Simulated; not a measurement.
# Sb₂Ru from LDA upwards

The starting cell is an entry of the Crystallography Open Database (1977):

```
CELL_PARAMETERS angstrom
5.95140 0.00000 0.00000
0.00000 6.67430 0.00000
0.00000 0.00000 3.17900
ATOMIC_POSITIONS crystal
Sb 0.18120 0.35900 0.00000
Sb 0.81880 0.64100 0.00000
Sb 0.68120 0.14100 0.50000
Sb 0.31880 0.85900 0.50000
Ru 0.00000 0.00000 0.00000
Ru 0.50000 0.50000 0.50000
```

Atoms and cell were relaxed at zero pressure with plane-wave PAW DFT (one set of PAW datasets, made under PBE, for all functionals; 420 eV, r2SCAN 500 eV; 5×5×10 Γ-centred mesh, fermi-dirac occupations of width 0.100 eV; no spin polarisation, no spin-orbit coupling, no dispersion correction), keeping the symmetry (Pnnm, No. 58).

**Question.** What cells and energies do LDA, PBEsol, PBE, r2SCAN give?

**Answer.** The relaxed conventional cells:

| functional | a (Å) | b (Å) | c (Å) | volume (Å³/atom) | formation energy (eV/atom) |
| --- | --- | --- | --- | --- | --- |
| LDA | 5.917 | 6.618 | 3.161 | 20.63 | -0.256 |
| PBEsol | 5.958 | 6.661 | 3.179 | 21.02 | -0.256 |
| PBE | 6.024 | 6.745 | 3.229 | 21.87 | -0.223 |
| r2SCAN | 5.980 | 6.712 | 3.216 | 21.51 | -0.286 |
| the entry | 5.951 | 6.674 | 3.179 | 21.05 | – |

LDA gives the smallest volume and PBE the largest, 6.0 % more, the usual order, since LDA overbinds and PBE's gradient terms loosen the lattice. Against the entry's volume: LDA -2.0 %, PBEsol -0.1 %, PBE +3.9 %, r2SCAN +2.2 %; PBEsol comes nearest. The formation energies span 0.06 eV an atom, lowest under r2SCAN.

Caveats: each relaxation keeps the start's symmetry, so a distorted cell may lie lower; computed cells are at 0 K with fixed nuclei, while the entry holds thermal expansion, often some tenths of a per cent in volume and more in soft crystals; formation energies are at zero smearing against the elements' usual phases under the same functional, gases as free molecules, uncorrected.

Cost: 5 timed runs behind this (inputs of 6 atoms) needed 35 to 85 s of wall time each (median 41 s), on 2 threads of AMD EPYC 9R14 (Zen 4). Launch command: `dft run input.yaml --threads 2 --pin off --max-ram 5632MiB --backend cpu --events-out ev --progress --plain --runs-dir out`. The hosts were shared, so the times are rough. The program was a development build.
